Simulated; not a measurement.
# NaHO: normal modes, part 2 of 3

The task, for NaHO: relax the cell and get the zone-centre phonons.

DFT PBEsol, scalar-relativistic, plane waves, PAW. Earlier steps stand in the parts before.

## (3) Relaxing cell and atoms

Input file input.yaml:

```yaml
crystal:
  lattice:
    - [1.6842936936, -5.4512584206, 0.0]
    - [1.6842936936, 5.4512584206, 0.0]
    - [0.0, 0.0, 3.3531446]
  atoms:
    - { symbol: Na, position: [0.339311, 0.660689, 0.25] }
    - { symbol: Na, position: [0.660689, 0.339311, 0.75] }
    - { symbol: H, position: [0.04195634, 0.95804366, 0.25] }
    - { symbol: H, position: [0.95804366, 0.04195634, 0.75] }
    - { symbol: O, position: [0.86952565, 0.13047435, 0.75] }
    - { symbol: O, position: [0.13047435, 0.86952565, 0.25] }
basis:
  ecutwfc: 420
kpoints:
  mp_grid: { grid: [8, 8, 8] }
hamiltonian:
  xc: pbesol
scf:
  occupations: { method: gaussian, width: 0.02 }
output:
  forces: true
  stress: true
  eigenvalues: true
  write_density: true
  write_potential: true
  elf: true
  volumetric_format: npy
relax:
  adjacent_minimum: "off"
  f_tol: 0.005
  max_steps: 80
  cell: { stress_tol: 0.05 }
```

The run is started by

```
$ dft run input.yaml --threads 2 --pin off --max-ram 5120MiB --backend cpu --events-out ev --progress --plain --runs-dir out
```

Output:

```text
Warning: RAYON_NUM_THREADS=2 ignored (pool sized by the plan → 2); use --threads N
Engine: dft, aarch64-unknown-linux-gnu
Pseudopotentials: kind: paw
Pseudopotential: Na, paw, valence charge 9, recommended cutoff 420 eV (normal), Na.paw
Pseudopotential: H, paw, valence charge 1, recommended cutoff 420 eV (normal), H.paw
Pseudopotential: O, paw, valence charge 6, recommended cutoff 420 eV (normal), O.paw
Functional definition: PBEsol
  exchange = pbesol_x
  correlation = pbesol_c
Crystal: 6 atoms, lattice volume = 61.574 Å³
Basis set: ecut = 420 eV, 1217 PW (Γ), exchange–correlation on 80×80×48 points (8 copies of the dense FFT grid, shifted against one another)
Bands: 22, of which v1, the nominal top of the filled ones, is band 16 counted from 1 (15 counted from 0)
Symmetry: 8 space group operations
Space group: Cmcm (ITA 63), of the structure as read, at distance tolerance 3.9e-5 Å
k-points: 105 of 512
Non-local potential: Na, projectors of the file, l = 0: 3, l = 1: 2, l = 2: 1
Non-local potential: H, projectors of the file, l = 0: 2, l = 1: 1
Non-local potential: O, projectors of the file, l = 0: 2, l = 1: 2, l = 2: 1
PAW form: soft (Blöchl's): semilocal exchange-correlation on the pseudo side does not see the compensation charge
PAW frozen core: Na, regenerated for the run's functional, and the local potential with it (the file was generated under x = pbe(κ = 0.804, μ = 0.2195149727645171), c = pbe(β = 0.06672455060314922))
PAW frozen core: O, regenerated for the run's functional, and the local potential with it (the file was generated under x = pbe(κ = 0.804, μ = 0.2195149727645171), c = pbe(β = 0.06672455060314922))
PAW one-centre angular grid: Na, 110 points (default); XC on 64 Gauss nodes
PAW one-centre angular grid: H, 110 points (default); XC on 64 Gauss nodes
PAW one-centre angular grid: O, 110 points (default); XC on 64 Gauss nodes
Initial density: superposition of atomic densities (neutral atoms: chi_scale 0, normalization atom), corrected by the library's trained network
Initial wavefunctions: pseudopotential atomic-orbital guess
Functional: x = pbesol(κ = 0.804, μ = 0.12345679012345678), c = pbesol(β = 0.046)
SCF iter   1: F=—  HF=-4107.663772 eV  |F-HF|=—  |Δ(HF+E_count)|=         —  Δρ=1.00e-2  dr2=4.76e-2  ethr=1.77e-3  ⟨swp⟩=6.1  Hψ=10167  notcnv=0
preconditioner: auto → none  [insulator: Δε(μ)=2.935 eV  Ē_g=21.675 eV  σ=0.020 eV  W_gap=1.00  n_scr=14 (ndim 8)  ℏωp=25.0 eV  f_vac=0.099  D(μ)=0.00/eV (n_scr^D=0)  ε∞_Penn≈2.3]
SCF iter   2: F=—  HF=-4107.653548 eV  |F-HF|=—  |Δ(HF+E_count)|=   1.02e-2  Δρ=5.47e-3  dr2=1.28e-2  ethr=1.49e-4  ⟨swp⟩=2.0  Hψ=4468  notcnv=0  defer=152
SCF iter   3: F=—  HF=-4107.650105 eV  |F-HF|=—  |Δ(HF+E_count)|=   3.44e-3  Δρ=1.41e-3  dr2=6.23e-4  ethr=3.99e-5  ⟨swp⟩=2.0  Hψ=3422  notcnv=0  defer=152
SCF iter   4: F=—  HF=-4107.650048 eV  |F-HF|=—  |Δ(HF+E_count)|=   5.77e-5  Δρ=3.92e-4  dr2=3.96e-5  ethr=1.95e-6  ⟨swp⟩=3.0  Hψ=3778  notcnv=0  defer=152
SCF iter   5: F=—  HF=-4107.650118 eV  |F-HF|=—  |Δ(HF+E_count)|=   7.03e-5  Δρ=5.60e-5  dr2=1.50e-6  ethr=1.24e-7  ⟨swp⟩=2.8  Hψ=3726  notcnv=0  defer=152
SCF iter   6: F=-4107.650120 eV  HF=-4107.650120 eV  |F-HF|=1.26e-7  |Δ(HF+E_count)|=   1.69e-6  Δρ=1.53e-5  dr2=6.59e-8  ethr=3.13e-10  ⟨swp⟩=10.7  Hψ=15495  notcnv=0
SCF 1 converged in 6 iterations: F = -4107.650120 eV  dr2 = 6.59e-8
relax step   1: F+E_penalty+E_count = -4107.65011978 eV  Δ(F+E_penalty+E_count) = +0.000e0 eV  max|allowed force component| = 4.250e-1 eV/Å  Δτ_max = 0.0000 Å  P = +1.580 GPa  Ω = 61.574 Å³  (6 SCF iters, dr2 threshold 1.00e-7 eV, accepted)
Crystal: 6 atoms, lattice volume = 62.064 Å³
Initial density: handed on by an earlier stage of this run
Initial wavefunctions: those handed on with the density
iter 1 solved again at ethr=8.14e-6 eV; its pass at ethr=3.10e-3 eV (dr2=2.60e-3 eV) is discarded
SCF iter   1: F=—  HF=-4107.655499 eV  |F-HF|=—  |Δ(HF+E_count)|=         —  Δρ=2.43e-3  dr2=2.51e-3  ethr=8.14e-6  ⟨swp⟩=2.5  Hψ=12199  notcnv=0
preconditioner: auto → none  [insulator: Δε(μ)=2.986 eV  Ē_g=21.651 eV  σ=0.020 eV  W_gap=1.00  n_scr=14 (ndim 8)  ℏωp=24.9 eV  f_vac=0.092  D(μ)=0.00/eV (n_scr^D=0)  ε∞_Penn≈2.3]
SCF iter   2: F=—  HF=-4107.655014 eV  |F-HF|=—  |Δ(HF+E_count)|=   4.84e-4  Δρ=1.40e-3  dr2=7.00e-4  ethr=7.85e-6  ⟨swp⟩=2.0  Hψ=3780  notcnv=0
SCF iter   3: F=—  HF=-4107.654849 eV  |F-HF|=—  |Δ(HF+E_count)|=   1.66e-4  Δρ=5.83e-4  dr2=6.48e-5  ethr=2.19e-6  ⟨swp⟩=2.0  Hψ=3076  notcnv=0
SCF iter   4: F=—  HF=-4107.654884 eV  |F-HF|=—  |Δ(HF+E_count)|=   3.48e-5  Δρ=1.57e-4  dr2=3.95e-6  ethr=2.03e-7  ⟨swp⟩=3.0  Hψ=3961  notcnv=0
SCF iter   5: F=-4107.654884 eV  HF=-4107.654884 eV  |F-HF|=1.60e-7  |Δ(HF+E_count)|=   7.28e-7  Δρ=3.12e-5  dr2=1.39e-7  ethr=1.87e-9  ⟨swp⟩=9.8  Hψ=17573  notcnv=0
SCF 2 converged in 5 iterations: F = -4107.654884 eV  dr2 = 1.39e-7
  Residual-converged pass: ⟨swp⟩=1.0  Hψ=2730  notcnv=0  max |occ|·‖R‖ = 7.1e-9 eV (tolerance 1.0e-8 eV)  dr2=1.39e-7  dr2_onsite=1.59e-8  max |Δocc| = 0.0e0
relax step   2: F+E_penalty+E_count = -4107.65488449 eV  Δ(F+E_penalty+E_count) = -4.765e-3 eV  max|allowed force component| = 1.247e-1 eV/Å  Δτ_max = 0.0101 Å  P = +0.621 GPa  Ω = 62.064 Å³  energy of the carried Pulay correction = -1.584e-3 eV  (5 SCF iters, dr2 threshold 6.00e-7 eV, accepted)
Crystal: 6 atoms, lattice volume = 62.378 Å³
Basis set: ecut = 420 eV, 1225 PW (Γ), exchange–correlation on 80×80×48 points (8 copies of the dense FFT grid, shifted against one another)
iter 1 solved again at ethr=9.77e-6 eV; its pass at ethr=3.10e-3 eV (dr2=3.13e-3 eV) is discarded
SCF iter   1: F=—  HF=-4107.656144 eV  |F-HF|=—  |Δ(HF+E_count)|=         —  Δρ=2.77e-3  dr2=3.03e-3  ethr=9.77e-6  ⟨swp⟩=2.9  Hψ=12294  notcnv=0
preconditioner: auto → none  [insulator: Δε(μ)=2.973 eV  Ē_g=21.616 eV  σ=0.020 eV  W_gap=1.00  n_scr=14 (ndim 8)  ℏωp=24.9 eV  f_vac=0.091  D(μ)=0.00/eV (n_scr^D=0)  ε∞_Penn≈2.3]
SCF iter   2: F=—  HF=-4107.655418 eV  |F-HF|=—  |Δ(HF+E_count)|=   7.26e-4  Δρ=1.45e-3  dr2=6.19e-4  ethr=9.48e-6  ⟨swp⟩=2.2  Hψ=3792  notcnv=0
SCF iter   3: F=—  HF=-4107.655295 eV  |F-HF|=—  |Δ(HF+E_count)|=   1.23e-4  Δρ=7.13e-4  dr2=1.06e-4  ethr=1.93e-6  ⟨swp⟩=2.0  Hψ=3149  notcnv=0
SCF iter   4: F=—  HF=-4107.655303 eV  |F-HF|=—  |Δ(HF+E_count)|=   7.99e-6  Δρ=2.99e-4  dr2=1.49e-5  ethr=3.32e-7  ⟨swp⟩=2.0  Hψ=2958  notcnv=0
SCF iter   5: F=-4107.655304 eV  HF=-4107.655303 eV  |F-HF|=3.57e-7  |Δ(HF+E_count)|=   3.49e-7  Δρ=7.12e-5  dr2=5.66e-7  ethr=1.87e-9  ⟨swp⟩=7.1  Hψ=14788  notcnv=0
SCF 3 converged in 5 iterations: F = -4107.655304 eV  dr2 = 5.66e-7
relax step   3: F+E_penalty+E_count = -4107.65530374 eV  Δ(F+E_penalty+E_count) = -4.193e-4 eV  max|allowed force component| = 8.283e-3 eV/Å  Δτ_max = 0.0112 Å  P = +0.027 GPa  Ω = 62.378 Å³  energy of the carried Pulay correction = -2.595e-3 eV  (5 SCF iters, dr2 threshold 6.00e-7 eV, accepted)
Crystal: 6 atoms, lattice volume = 62.400 Å³
iter 1 solved again at ethr=1.36e-7 eV; its pass at ethr=3.10e-3 eV (dr2=4.35e-5 eV) is discarded
SCF iter   1: F=—  HF=-4107.655273 eV  |F-HF|=—  |Δ(HF+E_count)|=         —  Δρ=3.25e-4  dr2=4.53e-5  ethr=1.36e-7  ⟨swp⟩=2.9  Hψ=11842  notcnv=0
preconditioner: auto → none  [insulator: Δε(μ)=2.989 eV  Ē_g=21.631 eV  σ=0.020 eV  W_gap=1.00  n_scr=14 (ndim 8)  ℏωp=24.9 eV  f_vac=0.090  D(μ)=0.00/eV (n_scr^D=0)  ε∞_Penn≈2.3]
SCF iter   2: F=—  HF=-4107.655269 eV  |F-HF|=—  |Δ(HF+E_count)|=   3.78e-6  Δρ=1.54e-4  dr2=6.00e-6  ethr=1.36e-7  ⟨swp⟩=2.0  Hψ=3780  notcnv=0
SCF iter   3: F=—  HF=-4107.655265 eV  |F-HF|=—  |Δ(HF+E_count)|=   3.84e-6  Δρ=7.91e-5  dr2=1.65e-6  ethr=1.88e-8  ⟨swp⟩=2.0  Hψ=3124  notcnv=0
SCF iter   4: F=—  HF=-4107.655265 eV  |F-HF|=—  |Δ(HF+E_count)|=   2.09e-7  Δρ=2.77e-5  dr2=1.23e-7  ethr=5.16e-9  ⟨swp⟩=2.0  Hψ=2961  notcnv=0
SCF iter   5: F=-4107.655265 eV  HF=-4107.655265 eV  |F-HF|=3.43e-9  |Δ(HF+E_count)|=   3.52e-8  Δρ=5.17e-6  dr2=4.15e-9  ethr=5.98e-11  ⟨swp⟩=7.7  Hψ=11874  notcnv=0
SCF 4 converged in 5 iterations: F = -4107.655265 eV  dr2 = 4.15e-9
relax step   4: F+E_penalty+E_count = -4107.65526530 eV  Δ(F+E_penalty+E_count) = +3.844e-5 eV  max|allowed force component| = 3.477e-3 eV/Å  Δτ_max = 0.0013 Å  P = +0.000 GPa  Ω = 62.400 Å³  energy of the carried Pulay correction = -2.664e-3 eV  (5 SCF iters, dr2 threshold 1.91e-8 eV, accepted)
Initial wavefunctions: pseudopotential atomic-orbital guess (no wavefunctions were taken with the density)
iter 1 solved again at ethr=8.75e-8 eV; its pass at ethr=3.10e-3 eV (dr2=2.80e-5 eV) is discarded
SCF iter   1: F=—  HF=-4107.657359 eV  |F-HF|=—  |Δ(HF+E_count)|=         —  Δρ=3.43e-4  dr2=3.11e-6  ethr=8.75e-8  ⟨swp⟩=3.6  Hψ=16379  notcnv=0
preconditioner: auto → none  [insulator: Δε(μ)=2.993 eV  Ē_g=21.634 eV  σ=0.020 eV  W_gap=1.00  n_scr=14 (ndim 8)  ℏωp=24.9 eV  f_vac=0.090  D(μ)=0.00/eV (n_scr^D=0)  ε∞_Penn≈2.3]
SCF iter   2: F=—  HF=-4107.658125 eV  |F-HF|=—  |Δ(HF+E_count)|=   7.66e-4  Δρ=1.73e-4  dr2=1.53e-6  ethr=9.73e-9  ⟨swp⟩=2.0  Hψ=4005  notcnv=0
SCF iter   3: F=—  HF=-4107.658308 eV  |F-HF|=—  |Δ(HF+E_count)|=   1.83e-4  Δρ=8.80e-5  dr2=3.23e-7  ethr=4.78e-9  ⟨swp⟩=2.0  Hψ=3101  notcnv=0
SCF iter   4: F=—  HF=-4107.658368 eV  |F-HF|=—  |Δ(HF+E_count)|=   6.05e-5  Δρ=4.82e-6  dr2=6.82e-9  ethr=1.01e-9  ⟨swp⟩=2.0  Hψ=3150  notcnv=0
SCF iter   5: F=—  HF=-4107.658368 eV  |F-HF|=—  |Δ(HF+E_count)|=   1.14e-7  Δρ=1.49e-6  dr2=4.10e-10  ethr=2.13e-11  ⟨swp⟩=3.0  Hψ=3856  notcnv=0
SCF iter   6: F=—  HF=-4107.658368 eV  |F-HF|=—  |Δ(HF+E_count)|=   1.35e-8  Δρ=4.89e-7  dr2=6.76e-11  ethr=1.00e-12  ⟨swp⟩=6.4  Hψ=9928  notcnv=0
SCF iter   7: F=-4107.658368 eV  HF=-4107.658368 eV  |F-HF|=6.37e-12  |Δ(HF+E_count)|=  8.84e-10  Δρ=6.05e-8  dr2=4.07e-12  ethr=1.00e-12  ⟨swp⟩=5.8  Hψ=8677  notcnv=0
SCF 5 converged in 7 iterations: F = -4107.658368 eV  dr2 = 4.07e-12
relax step   5: F+E_penalty+E_count = -4107.65836824 eV  Δ(F+E_penalty+E_count) = -3.103e-3 eV  max|allowed force component| = 4.140e-3 eV/Å  Δτ_max = 0.0000 Å  P = +0.074 GPa  Ω = 62.400 Å³  stress off target by 1.36e-1 GPa  SCF on the basis re-selected at this cell (its energy is not comparable with the rows above)  (7 SCF iters)
basis re-selected at this cell: Δ(F+E_penalty+E_count) = -3.103e-3 eV, ΔP = +0.073 GPa vs the last step (what re-selecting the basis moved, of the pressure what is left beyond the Pulay correction that the steps carried, after the strain that the cell walked since its last selection, with what the two solves' SCF thresholds leave and, on support functions, any second-order correction that the steps lacked; it is no measure of the basis error at this ecutwfc). This SCF's stress stands 1.36e-1 GPa from its target on what of the cell is left free (relax.cell.stress_tol is 5.00e-2 GPa) and its largest allowed force component is 4.14e-3 eV/Å (relax.f_tol is 5.00e-3 eV/Å): not within both, so this SCF does not close the relaxation
Crystal: 6 atoms, lattice volume = 62.472 Å³
Basis set: ecut = 420 eV, 1229 PW (Γ), exchange–correlation on 80×80×48 points (8 copies of the dense FFT grid, shifted against one another)
iter 1 solved again at ethr=1.39e-7 eV; its pass at ethr=3.10e-3 eV (dr2=4.45e-5 eV) is discarded
SCF iter   1: F=—  HF=-4107.658150 eV  |F-HF|=—  |Δ(HF+E_count)|=         —  Δρ=3.18e-4  dr2=4.27e-5  ethr=1.39e-7  ⟨swp⟩=2.0  Hψ=11927  notcnv=0
preconditioner: auto → none  [insulator: Δε(μ)=2.986 eV  Ē_g=21.625 eV  σ=0.020 eV  W_gap=1.00  n_scr=14 (ndim 8)  ℏωp=24.9 eV  f_vac=0.090  D(μ)=0.00/eV (n_scr^D=0)  ε∞_Penn≈2.3]
SCF iter   2: F=—  HF=-4107.658144 eV  |F-HF|=—  |Δ(HF+E_count)|=   5.54e-6  Δρ=1.59e-4  dr2=6.62e-6  ethr=1.34e-7  ⟨swp⟩=2.0  Hψ=3780  notcnv=0
SCF iter   3: F=—  HF=-4107.658143 eV  |F-HF|=—  |Δ(HF+E_count)|=   6.70e-7  Δρ=8.09e-5  dr2=1.86e-6  ethr=2.07e-8  ⟨swp⟩=2.0  Hψ=3093  notcnv=0
SCF iter   4: F=—  HF=-4107.658143 eV  |F-HF|=—  |Δ(HF+E_count)|=   1.59e-7  Δρ=2.70e-5  dr2=1.15e-7  ethr=5.81e-9  ⟨swp⟩=2.0  Hψ=3020  notcnv=0
SCF iter   5: F=-4107.658143 eV  HF=-4107.658143 eV  |F-HF|=2.53e-9  |Δ(HF+E_count)|=   4.60e-8  Δρ=4.47e-6  dr2=4.25e-9  ethr=1.44e-10  ⟨swp⟩=7.7  Hψ=11825  notcnv=0
SCF 6 converged in 5 iterations: F = -4107.658143 eV  dr2 = 4.25e-9
relax step   6: F+E_penalty+E_count = -4107.65814328 eV  Δ(F+E_penalty+E_count) = +2.250e-4 eV  max|allowed force component| = 2.239e-3 eV/Å  Δτ_max = 0.0014 Å  P = +0.007 GPa  Ω = 62.472 Å³  energy of the carried Pulay correction = -2.814e-4 eV  (5 SCF iters, dr2 threshold 4.62e-8 eV, accepted)
iter 1 solved again at ethr=8.74e-8 eV; its pass at ethr=3.10e-3 eV (dr2=2.80e-5 eV) is discarded
SCF iter   1: F=—  HF=-4107.658382 eV  |F-HF|=—  |Δ(HF+E_count)|=         —  Δρ=7.11e-5  dr2=1.17e-7  ethr=8.74e-8  ⟨swp⟩=3.6  Hψ=16471  notcnv=0
preconditioner: auto → none  [insulator: Δε(μ)=2.989 eV  Ē_g=21.627 eV  σ=0.020 eV  W_gap=1.00  n_scr=14 (ndim 8)  ℏωp=24.9 eV  f_vac=0.090  D(μ)=0.00/eV (n_scr^D=0)  ε∞_Penn≈2.3]
SCF iter   2: F=—  HF=-4107.658417 eV  |F-HF|=—  |Δ(HF+E_count)|=   3.57e-5  Δρ=3.58e-5  dr2=4.23e-8  ethr=3.65e-10  ⟨swp⟩=2.9  Hψ=4508  notcnv=0
SCF iter   3: F=—  HF=-4107.658425 eV  |F-HF|=—  |Δ(HF+E_count)|=   7.65e-6  Δρ=1.82e-5  dr2=7.08e-9  ethr=1.32e-10  ⟨swp⟩=2.1  Hψ=2988  notcnv=0
SCF iter   4: F=—  HF=-4107.658427 eV  |F-HF|=—  |Δ(HF+E_count)|=   2.46e-6  Δρ=6.11e-6  dr2=2.89e-9  ethr=2.21e-11  ⟨swp⟩=2.0  Hψ=3081  notcnv=0
SCF iter   5: F=—  HF=-4107.658428 eV  |F-HF|=—  |Δ(HF+E_count)|=   2.65e-7  Δρ=1.33e-6  dr2=2.73e-10  ethr=9.03e-12  ⟨swp⟩=2.0  Hψ=3120  notcnv=0
SCF iter   6: F=-4107.658428 eV  HF=-4107.658428 eV  |F-HF|=4.40e-10  |Δ(HF+E_count)|=   9.40e-9  Δρ=4.21e-7  dr2=4.87e-11  ethr=1.00e-12  ⟨swp⟩=4.6  Hψ=10263  notcnv=0
SCF 7 converged in 6 iterations: F = -4107.658428 eV  dr2 = 4.87e-11
relax step   7: F+E_penalty+E_count = -4107.65842767 eV  Δ(F+E_penalty+E_count) = -2.844e-4 eV  max|allowed force component| = 2.289e-3 eV/Å  Δτ_max = 0.0000 Å  P = +0.010 GPa  Ω = 62.472 Å³  stress off target by 2.64e-2 GPa  SCF on the basis re-selected at this cell (its energy is not comparable with the rows above)  (6 SCF iters)
basis re-selected at this cell: Δ(F+E_penalty+E_count) = -2.844e-4 eV, ΔP = +0.003 GPa vs the last step (what re-selecting the basis moved, of the pressure what is left beyond the Pulay correction that the steps carried, after the strain that the cell walked since its last selection, with what the two solves' SCF thresholds leave and, on support functions, any second-order correction that the steps lacked; it is no measure of the basis error at this ecutwfc). This SCF's stress stands 2.64e-2 GPa from its target on what of the cell is left free (relax.cell.stress_tol is 5.00e-2 GPa) and its largest allowed force component is 2.29e-3 eV/Å (relax.f_tol is 5.00e-3 eV/Å): within both
SCF converged after 6 iterations
Free energy (F): -4107.658428 eV
Harris-Foulkes:  -4107.658428 eV  (|F-HF|=4.40e-10)
Internal energy: -4107.658428 eV  (E = F + TS)
E sigma→0 (E₀):  -4107.658428 eV
Fermi energy:    3.506213 eV
--- Per-component energies (eV) ---
  E_band       = -473.249940
  E_kinetic    = 620.967076
  E_local      = -3305.029910  (includes V_loc(G=0)·N_el)
  E_nonlocal   = 332.329846
  E_hartree    = 1169.901945
  E_xc         = -241.307110
  E_vxc        = -310.712462  (∫ρ·V_xc dr)
  E_paw        = -812.780096  (= ΣΔE_a)
  E_vpaw       = -150.610788  (= ΣTr[D̂ρ^β])
  E_aug_tail   = 0.002418  (compensation charges beyond the density's cutoff)
  E_ewald      = -1871.922560
  E_core_change = 0.179963  (= ΣΔE_core)
  E_smearing   = -0.000000  (= −TS)
  E_closure    = 0.000000  (closes the sum)
  Σ components = -4107.658428   (vs F -4107.658428, Δ=0.00e0)
--- Forces (eV/Å), atoms counted from 1 ---
  atom   1  Na     0.00000000     0.00045543     0.00000000
  atom   2  Na     0.00000000    -0.00045543     0.00000000
  atom   3  H      0.00000000     0.00228941     0.00000000
  atom   4  H      0.00000000    -0.00228941     0.00000000
  atom   5  O      0.00000000     0.00183073     0.00000000
  atom   6  O      0.00000000    -0.00183073     0.00000000
  max |Σ_I F_I| component: 2.17e-19 eV/Å
--- Stress (GPa, compression-positive) ---
        0.026357       0.000000       0.000000
        0.000000      -0.007961       0.000000
        0.000000       0.000000       0.010900
  P = ⅓ Tr σ = 0.0098 GPa (0.098 kbar)
--- Band table (eV; the first three rows and the last of 105) ---
  k-point 0: bands = ["-46.7381", "-46.7214", "-18.9454", "-18.8712", "-18.8027", "-18.7997", "-18.7512", "-18.7464", "-15.3155", "-14.7146", "-3.4448", "-1.6286", "1.5192", "1.7100", "1.7857", "2.0119", "5.0005", "10.6004", "10.7730", "12.9324", "13.2850", "16.1388"]
  k-point 1: bands = ["-46.7370", "-46.7216", "-18.9433", "-18.8846", "-18.8016", "-18.7993", "-18.7642", "-18.7517", "-15.2636", "-14.7080", "-3.3642", "-1.6900", "1.3079", "1.6541", "1.7162", "1.7850", "5.4345", "10.8225", "10.8481", "12.7991", "13.4110", "14.5438"]
  k-point 2: bands = ["-46.7341", "-46.7223", "-18.9410", "-18.9160", "-18.8078", "-18.8023", "-18.7903", "-18.7538", "-15.1288", "-14.7024", "-3.1396", "-1.8680", "0.8447", "0.9937", "1.7318", "1.7833", "6.3722", "10.8783", "10.9656", "12.5736", "13.5137", "13.7618"]
  k-point 104: bands = ["-46.7267", "-46.7267", "-18.9713", "-18.9713", "-18.8159", "-18.8159", "-18.7672", "-18.7672", "-14.8045", "-14.8045", "-2.6632", "-2.6632", "0.6024", "0.6024", "1.7680", "1.7680", "8.3625", "8.3625", "11.5951", "11.5951", "14.3204", "14.3204"]
--- Relaxed structure (5 steps of the walk, 5 accepted, 2 SCFs on fresh bases) ---
  F+E_penalty+E_count = -4107.65842767 eV   max|allowed force component| = 2.289e-3 eV/Å   (the final SCF, on the basis selected at the relaxed cell)
  cell:  # Å, volume = 62.4718 Å³
    - [1.7016910225363568, -5.446137208386084, 0.0]
    - [1.7016910225363568, 5.446137208386084, 0.0]
    - [0.0, 0.0, 3.3704228976766064]
  atoms:
    - { symbol: Na, position: [0.34054327856707833, 0.6594567214329214, 0.24999999999999997] }
    - { symbol: Na, position: [0.6594567214329214, 0.34054327856707833, 0.7499999999999999] }
    - { symbol: H, position: [0.03983066167421262, 0.9601693383257872, 0.24999999999999997] }
    - { symbol: H, position: [0.9601693383257872, 0.03983066167421262, 0.7499999999999999] }
    - { symbol: O, position: [0.8707342827303337, 0.12926571726966612, 0.7499999999999999] }
    - { symbol: O, position: [0.12926571726966612, 0.8707342827303337, 0.24999999999999997] }
```

Wall time 28 s (2 threads of Arm Neoverse V1, shared host); peak memory 0.43 GiB.

The steps of the relaxation:

```
step  E - E(step 1) (eV/cell)  largest force component (eV/Å)  pressure (GPa)  volume (Å³)
   1                   0.0000                          0.4250            1.58        61.57
   2                  -0.0048                          0.1247            0.62        62.06
   3                  -0.0052                          0.0083            0.03        62.38
   4                  -0.0051                          0.0035            0.00        62.40
   5                  -0.0082                          0.0041            0.07        62.40
   6                  -0.0080                          0.0022            0.01        62.47
   7                  -0.0083                          0.0023            0.01        62.47
```

Step 1 is the start. Steps 5, 7 each repeat the geometry before them on a plane-wave basis chosen anew, so the energy can jump there without any move.

Lengths and angles in the start's conventional setting:

|  | before | after | change |
| --- | --- | --- | --- |
| a (Å) | 3.369 | 3.403 | +1.0 % |
| b (Å) | 10.903 | 10.892 | -0.1 % |
| c (Å) | 3.353 | 3.370 | +0.5 % |
| volume (Å³/atom) | 10.26 | 10.41 | +1.5 % |
| shortest distance (Å) | 0.965 | 0.974 | +0.9 % |
| space group (0.01 Å) | Cmcm | Cmcm | same |

The run keeps the 8 symmetry operations of the start, so it could not have lowered the symmetry.

Axes a, b and c in the maps are those of this run's conventional cell (a, b, c = 3.403, 10.892, 3.370 Å).

Density in a lattice plane of the grid's cell (edges 10.89 and 3.37 Å, at 0.000 of the third edge), which holds Na and H and O.

Ten even steps from '0' (0.01 e/Å³) to '9' (13.02 e/Å³):
```
001420019400000000000000
001420019400000000000000
000000000000000000000000
000000000000000491002410
000000000000000491002410
000000000000000000000000
```
Columns run along the first of these edges and rows up along the second, over one cell in 24 and 6 even steps from the bottom left corner. Atoms in the plane (fractional): Na at (0.66, 0.25), Na at (0.34, 0.75), H at (0.96, 0.25), H at (0.04, 0.75), O at (0.13, 0.75), O at (0.87, 0.25).

ELF in the same plane.

Ten even steps from ' ' (0.00) to '@' (0.93):
```
##@@%%**%%**  **==**--                  ....    
##@@%%**%%**  **==**--                  ....    
  ::**%%%%==    ::..          ..::    ==%%%%**::
##    ....                  --**==**  **%%**%%@@
##    ....                  --**==**  **%%**%%@@
  ::**%%%%==    ::..          ..::    ==%%%%**::
```
Columns run along the first of these edges and rows up along the second, over one cell in 24 and 6 even steps from the bottom left corner. Atoms in the plane (fractional): Na at (0.66, 0.25), Na at (0.34, 0.75), H at (0.96, 0.25), H at (0.04, 0.75), O at (0.13, 0.75), O at (0.87, 0.25).

Both are smooth fields of the valence electrons: close to the nuclei they are not physical.

Maxima of ELF outside the ion cores: 0.97 at H; 0.87 beside O, off the lines to its neighbours, 0.7 Å from O.

[end of part 2 of 3]
